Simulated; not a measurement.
**EuZn2P2: equation of state with BLYP**

Crystal: EuZn2P2.

```
Eu Zn P
1.0
     4.06419    0.00000    0.00000
    -2.03209    3.51969    0.00000
     0.00000    0.00000    6.91073
Eu Zn P
1 2 2
Direct
  0.00000 0.00000 0.00000
  0.33333 0.66667 0.63406
  0.66667 0.33333 0.36594
  0.33333 0.66667 0.27023
  0.66667 0.33333 0.72977
```

The cell is a database's computed one.

```yaml
Program: an electronic-structure code
Task: equation of state
Functional: BLYP
Potentials_or_basis: built-in PAW
Cutoff: 420 eV
Density_cutoff: 1680 eV
k_mesh: 8 × 8 × 4
Occupations: fermi-dirac, width 0.05 eV
Spin: collinear spin, ferromagnetic start
Starting_moments: "[7.0, 0.0, 0.0, 0.0, 0.0] μB"
```

- Equilibrium volume: 21.38 Å³/atom (rough: see the caveat)
- Bulk modulus at fixed shape and positions: 56 GPa (rough)

Energy against volume, from the lowest point:
```
volume (Å³/atom)  energy (meV/atom)
          18.585              80.93
          18.980              56.93
          19.376              37.75
          19.771              22.87
          20.167              11.87
          20.562               4.35
          20.957               0.00
```

All runs of the series together: 110 s on 2 threads of Arm Neoverse V1, with other jobs on the host.

Caveat: the potentials were made for another functional, which shifts forces and pressure; the minimum lies near or beyond the end of the volumes run; the cell was scaled at fixed shape and fractional positions, which overstates the stiffness of a crystal with free parameters, most of all of layers and chains; without U or exact exchange the f levels are misplaced, which can close gaps and shift moments and volumes. The state reached can hang on the start; a lower one may exist.
